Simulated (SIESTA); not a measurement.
# TiSi under changes of volume

One of the cells (14.978 Å³/atom); the others are scaled copies at fixed shape and fractional positions:

```
Ti Si
1.0
     3.82411    0.00000    0.00000
     0.00000    1.81866    2.15365
     0.00000   -1.81866    2.15365
Ti Si
1 1
Direct
  0.00000 0.04484 0.04484
  0.50000 0.55666 0.55666
```

The cell comes from a database or a generator and needn't be the stable form of this composition.

```yaml
Program: SIESTA 5.4.2
Functional: PBEsol
Potentials_or_basis: PseudoDojo 0.4 standard (PBEsol files)
Basis: DZP (energy shift 0.003 Ry; two zetas on semicore shells)
Grid_cutoff: 800 Ry
Energy_shift: 0.003 Ry
k_mesh: 7 × 10 × 10
Occupations: fermi-dirac, width 0.05 eV
Spin: no spin polarisation
```

```csv
volume (Å³/atom),energy over the lowest point (meV/atom),pressure (GPa),largest force (eV/Å)
13.803,6.91,5.2,0.067
14.097,?,?,?
14.391,0.00,-1.2,0.053
14.978,14.29,-6.4,0.042
15.272,28.20,-8.7,0.034
15.566,45.97,-10.6,0.029
```

Q: What does the run at 14.097 Å³/atom give?

A: Energy over the lowest point 0.51 meV/atom; pressure 1.8 GPa; largest force 0.060 eV/Å.

Worked out: A Birch-Murnaghan fit of order 3 (a polynomial in V^(-2/3)) to the other rows has its minimum at 14.27 Å³/atom with B0 = V·E''(V) = 146 GPa and B' = 4.0 at fixed shape and positions, which overstates the stiffness. It gives 0.52 meV/atom at 14.097 Å³/atom, against the run's 0.51, and -dE/dV = 1.8 GPa, against 1.8.

Energies are extrapolated to zero smearing.

Caveats: the basis of atomic orbitals isn't converged, which shifts pressures, moduli and gaps.

Timing: 6 timed runs behind this (PBEsol single point; inputs of 2 atoms) took 71 to 87 s of wall time each (median 82 s), on one thread of Arm Neoverse V2. Launch command: `siesta < TiSi.fdf > TiSi.out 2>&1`. The hosts were shared, so the times are rough.
